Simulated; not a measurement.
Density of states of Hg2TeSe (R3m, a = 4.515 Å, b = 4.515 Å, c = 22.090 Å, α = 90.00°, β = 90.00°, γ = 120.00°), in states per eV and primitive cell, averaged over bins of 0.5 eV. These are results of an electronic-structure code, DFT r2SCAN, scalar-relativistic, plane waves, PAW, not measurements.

Plane waves to 500 eV, a k mesh through Γ of 12×12×12 on the computed 4-atom cell and Gaussian smearing (0.10 eV); no spin polarisation.

The cell is relaxed at this level. The states (both spins) are summed by tetrahedra on a 18×18×18 mesh at the self-consistent density. Energies are bin centres; the table starts no lower than −8 eV and ends at 6 eV, or lower where the solved bands end.

The gap is zero at this level, with almost no states at the Fermi level.

```
E − E_F (eV) total Hg 5d Te 5p Se 4p Hg 6s
       -7.20  20.61  18.58   0.80   0.96   0.22
       -6.70  17.81  17.14   0.14   0.13   0.24
       -6.20   1.58   1.38   0.02   0.02   0.05
       -5.70   0.00   0.00   0.00   0.00   0.00
       -5.20   3.81   0.38   0.87   0.89   1.50
       -4.70   1.71   0.27   0.34   0.38   0.56
       -4.20   0.96   0.15   0.19   0.21   0.29
       -3.70   0.62   0.09   0.10   0.16   0.18
       -3.20   0.51   0.06   0.05   0.20   0.13
       -2.70   3.06   0.22   1.04   1.51   0.11
       -2.20   4.35   0.32   1.47   2.24   0.09
       -1.70   3.35   0.27   1.41   1.42   0.07
       -1.20   3.54   0.29   1.85   1.19   0.04
       -0.70   1.58   0.14   0.97   0.39   0.01
       -0.20   0.52   0.05   0.35   0.10   0.00
        0.30   0.09   0.00   0.02   0.03   0.03
        0.80   0.33   0.01   0.05   0.09   0.14
        1.30   0.96   0.01   0.15   0.23   0.43
        1.80   1.39   0.01   0.25   0.33   0.62
        2.30   2.54   0.02   0.57   0.52   1.08
        2.80   2.43   0.02   0.64   0.41   1.00
        3.30   0.82   0.00   0.08   0.06   0.13
        3.80   1.08   0.00   0.03   0.01   0.03
        4.30   1.56   0.00   0.04   0.03   0.04
        4.80   2.29   0.01   0.05   0.05   0.05
        5.30   2.64   0.01   0.05   0.04   0.04
```

The columns after the total are the main Löwdin projections on the occupied valence shells of the potentials; 2 others are left out. The rest of the total lies in those, in shells that are empty in the free atom, which aren't projected, and between the atoms.

Spin-orbit coupling is left out, which matters for the bands of heavy elements.

Whether Hg2TeSe exists in this form wasn't checked.

Run times: 4 timed runs behind this took 20 s to 6.9 min of wall time each, on one thread (processor not recorded). Of these: r2SCAN single point, 6.9 min. The program was a development build.
